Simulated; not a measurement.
Point defect: Ge vacancy in GeS

The calculation used an electronic-structure code, DFT PBE, scalar-relativistic, plane waves, PAW. Run with 420 eV cutoff, 2×2×2 k-mesh, shifted by half a step, Gaussian smearing of 0.01 eV, collinear spin.

Host crystal, relaxed:

```
Ge S
1.0
    10.78541    0.00000    0.00000
     0.00000    3.66482    0.00000
     0.00000    0.00000    4.45824
Ge S
4 4
Direct
  0.87403 0.25000 0.36452
  0.12597 0.75000 0.63548
  0.62597 0.75000 0.86452
  0.37403 0.25000 0.13548
  0.65293 0.25000 0.50257
  0.34707 0.75000 0.49743
  0.84707 0.75000 0.00257
  0.15293 0.25000 0.99743
```

Supercell of 32 atoms, rows in host cell vectors: 0 2 -1; 0 -2 -1; -1 0 0. Atoms relax at the host's cell from a start displaced at random by 0.05 Å near the defect, so other minima may exist. The cell is small, so energies carry finite-size errors of tenths of an eV. The host's Kohn–Sham gap is 1.24 eV. Atoms are taken from and returned to the elements' standard states. Charged cells are corrected for image charges with the computed static dielectric tensor (mean 19.2) and aligned with the host's potential at far atoms (alignment terms reach 1.03 eV; the program doubts the alignment in some charges, where it is up to 1.03 eV). No band-filling term is added, and the Fermi level counts from the host's valence band top.

Starting moments were lost in some runs.

Defect: Ge vacancy set at (0.874, 0.250, 0.365) of the host cell. Before relaxation its nearest neighbours are 3 S at 2.46 Å.

```json
{"charge": "0", "E_f at the valence band top (eV)": "1.84", "over the neutral state (eV)": "0.00", "moment (μB)": "1.00", "largest move (Å)": "0.24", "atoms near the site": "1 S at 2.42 Å, 1 S at 2.48 Å, 1 S at 2.50 Å"}
{"charge": "-1", "E_f at the valence band top (eV)": "1.75", "over the neutral state (eV)": "-0.09", "moment (μB)": "0.00", "largest move (Å)": "0.20", "atoms near the site": "1 S at 2.45 Å, 2 S at 2.52 Å"}
{"charge": "-2", "E_f at the valence band top (eV)": "1.85", "over the neutral state (eV)": "0.01", "moment (μB)": "0.00", "largest move (Å)": "0.25", "atoms near the site": "1 S at 2.57 Å, 1 S at 2.58 Å, 1 S at 2.62 Å"}
{"charge": "-3", "E_f at the valence band top (eV)": "3.55", "over the neutral state (eV)": "1.71", "moment (μB)": "0.00", "largest move (Å)": "0.24", "atoms near the site": "2 S at 2.56 Å, 1 S at 2.58 Å"}
```

Among the charges computed the stable one is -1 at the valence band top, changing to -2 at 0.10 eV. In charge 0, -3 the extra carrier would gain by moving to a band edge of the host, so it isn't bound in the gap. In charge 0, -1, -3 the cell has partly filled bands: a level of the defect may be part filled, the carrier may sit in the host's bands, or levels may cross between the k points, so transitions that involve it are doubtful. Without the alignment that the program doubts, the level (-2/-3) would lie at 0.67 eV, inside the gap, so these runs don't decide whether the defect changes charge there.

Run times: 7 of the runs behind this (inputs of 2 to 32 atoms) took 1.4 s to 2.5 min of wall time each (median 82 s), on 1 to 10 threads of various AMD EPYC, Arm Neoverse and Intel Xeon processors (where recorded). Among them: PBE single point (32 atoms), 7.3 s on 4 threads; PBE relaxation (4 runs, 31 atoms), 82 s to 2.5 min each on 4 threads. Launch command of the longest: `dft run input.yaml --threads 4 --pin off --max-ram 10240MiB --backend cpu --events-out ev --progress --plain --runs-dir out`. The times give a sense of scale, and aren't a controlled comparison. Some machines were shared with other jobs. The program was a development build.
